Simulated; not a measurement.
The system is ThSi2.

```xyz
3
Lattice="3.9850 0.0000 0.0000 -1.9925 3.4511 0.0000 0.0000 0.0000 4.2200" Properties=species:S:1:pos:R:3 pbc="T T T"
Th    0.0000    0.0000    0.0000
Si    1.9925    1.1504    2.1100
Si    0.0000    2.3007    2.1100
```

| Item | Value |
| --- | --- |
| Program | unnamed code |
| Task | relaxation of cell and atoms |
| Functional | PBEsol |
| Potentials or basis | built-in PAW |
| Cutoff | 420 eV (not typed: the program's choice for these potentials) |
| k mesh | 8 × 8 × 6 |
| Occupations | fermi-dirac, width 0.05 eV |
| Spin | no spin polarisation |

At the start: volume 19.35 Å³/atom.

Question: How do energy, volume and symmetry change on relaxing?

Answer: It ends after 5 steps and the volume is 19.89 Å³/atom (+2.8 %); space group P6/mmm (No. 191, to 0.05 Å).

The path:
| step | energy change (eV) | largest force (eV/Å) | volume (Å³) |
| --- | --- | --- | --- |
| 1 | 0.0000 | 0.0000 | 58.04 |
| 2 | -0.0517 | 0.0000 | 58.79 |
| 3 | -0.0563 | 0.0000 | 60.30 |
| 4 | -0.0598 | 0.0000 | 59.67 |
| 5 | -0.0602 | 0.0000 | 59.67 |

Final structure:
```
Th Si
1.0
     4.09480    0.00000    0.00000
    -2.04740    3.54620    0.00000
     0.00000    0.00000    4.10911
Th Si
1 2
Direct
  0.00000 0.00000 0.00000
  0.66667 0.33333 0.50000
  0.33333 0.66667 0.50000
```

Caveat: the plane-wave basis is chosen anew once the cell has moved, so the energies of steps on either side of that aren't comparable; the PAW data sets come from PBE, with cores solved anew for the run's functional, which leaves a small shift of forces and pressure.

Time and hardware: the PBEsol cell relaxation behind this (3 atoms in its input) took 7.5 s of wall time on 2 threads of Arm Neoverse V2, with a peak memory of 0.37 GiB. Command: `dft run input.yaml --threads 2 --pin off --max-ram 5632MiB --backend cpu --events-out ev --progress --plain --runs-dir out`. The host was shared, and the program was a development build.
